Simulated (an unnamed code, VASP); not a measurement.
# AgO: VASP beside the unnamed code

```
CELL_PARAMETERS angstrom
2.89500 -1.75000 0.00000
2.89500 1.75000 0.00000
-1.65689 0.00000 5.25498
ATOMIC_POSITIONS crystal
Ag 0.00000 0.50000 0.00000
Ag 0.50000 0.00000 0.50000
O 0.96500 0.03500 0.25000
O 0.03500 0.96500 0.75000
```

Alike in both runs: task single point; functional PBE; k mesh 8 × 8 × 5; occupations fermi-dirac, width 0.05 eV; no spin polarisation.

```csv
,VASP,unnamed code
version,VASP 6.6.1,unnamed code
potentials or method,"VASP PAW PBE potentials, release 64 (Ag, O)","PAW, plane waves, scalar-relativistic"
plane-wave cutoff (eV),520,420
valence electrons in the cell,34,50
```

```csv
,VASP,unnamed code,unnamed code less VASP
pressure (GPa),13.7,13.9,+0.23
largest component of the traceless stress (GPa),15.37,15.24,-0.130
rms of the force components (eV/Å),0.768,0.764,-0.0035
```

Atom by atom the forces differ by 0.004 eV/Å (rms over components). The two sets of potentials don't hold the same shells in valence.

Caveats: forces of over 1 eV/Å show positions far from the minimum, so gaps and moduli don't describe the material at rest.
